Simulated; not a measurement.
## Which start gave this state of TiFeH$_{2}$?

We look at TiFeH$_{2}$: the coordinates of a database entry, unrelaxed (space group P2/m), with 8 atoms per cell. Forces or pressure are large there, so the entry is far from the computed equilibrium and may be faulty or of a sample under other conditions. Source: COD entry 1525207; it may be a high-temperature, high-pressure or metastable form.

```yaml
crystal:
  lattice:
    - [4.69700, 0.00000, 0.00000]
    - [0.00000, 2.83500, 0.00000]
    - [-0.57784, 0.00000, 4.67240]
  atoms:
    - { symbol: H, position: [0.00000, 0.00000, 0.00000] }
    - { symbol: Ti, position: [0.76900, 0.50000, 0.72600] }
    - { symbol: Ti, position: [0.23100, 0.50000, 0.27400] }
    - { symbol: H, position: [0.00000, 0.00000, 0.50000] }
    - { symbol: H, position: [0.50000, 0.50000, 0.00000] }
    - { symbol: H, position: [0.50000, 0.00000, 0.50000] }
    - { symbol: Fe, position: [0.26400, 0.00000, 0.80000] }
    - { symbol: Fe, position: [0.73600, 0.00000, 0.20000] }
```

Site labels below count the atoms in this order, from 1.

Theory: DFT, r2SCAN, PAW, plane waves, scalar-relativistic.

```json
{"Plane-wave cutoff": "500 eV", "k-point mesh": "4×5×4 (Γ-centred)", "Occupations": "Fermi–Dirac smearing, 0.05 eV", "Valence electrons": "60"}
```

The total moment includes the space between the atomic spheres.

r2SCAN tends to overstate moments and magnetic energies in itinerant metals.

The mesh is too coarse to rank close states of a metal with certainty: differences of some tens of meV/atom may change, at times in sign.

In a plain SCF nothing is tried after convergence. Ends within 0.2 meV/atom and 0.1 μB count as one state.

One run gave this history:

| iteration | Harris–Foulkes energy + 14047 (eV) | largest residual (eV) | M (μB) | absolute moment (μB) |
| --- | --- | --- | --- | --- |
| 1 | 0.5412 | 7.50e+00 | 0.37 | 0.57 |
| 2 | 1.0262 | 7.55e+00 | 0.32 | 0.51 |
| 3 | 1.5383 | 1.44e+00 | 0.31 | 0.52 |
| 4 | 1.7986 | 1.33e-01 | 0.33 | 0.54 |
| 5 | 1.7648 | 1.23e-01 | 0.30 | 0.49 |
| 6 | 1.7481 | 1.05e-01 | 0.28 | 0.47 |
| 12 | 1.7396 | 2.42e-03 | 0.21 | 0.48 |
| 17 | 1.7372 | 2.94e-04 | 0.16 | 0.22 |
| 22 | 1.7359 | 9.58e-06 | 0.06 | 0.14 |
| 28 | 1.7355 | 2.20e-07 | 0.00 | 0.02 |
| 33 | 1.7355 | 3.46e-08 | 0.00 | 0.01 |
| 38 | 1.7354 | 2.15e-08 | 0.00 | 0.01 |
| 43 | 1.7354 | 2.90e-09 | 0.00 | 0.01 |
| 49 | 1.7354 | 1.62e-09 | 0.00 | 0.00 |
| 54 | 1.7354 | 2.76e-10 | 0.00 | 0.00 |
| 59 | 1.7354 | 2.76e-10 | 0.00 | 0.00 |
| 65 | 1.7354 | 2.17e-10 | 0.00 | 0.00 |
| 70 | 1.7354 | 5.86e-11 | 0.00 | 0.00 |

It ended non-magnetic, no gap on the k-mesh.

Task: These set-ups ended in different states. Which one gave the run above?
A. parallel moments, plain SCF [Ti2 1.00, Ti3 1.00, Fe7 4.00, Fe8 4.00 μB]
B. a moment on one site alone, plain SCF [Ti2 1.00 μB]
C. opposed moments +-+-, plain SCF [Ti2 1.00, Ti3 -1.00, Fe7 4.00, Fe8 -4.00 μB]

Result: B. The others ended as follows, with energies against this run: “parallel moments, plain SCF” ferromagnetic, -81.0 meV/atom; “opposed moments +-+-, plain SCF” antiferromagnetic, -105 meV/atom.

Time and hardware: 3 timed runs behind this (inputs of 8 atoms) took 11 to 73 s of wall time each, on 2 threads (processor not recorded). The program was a development build.
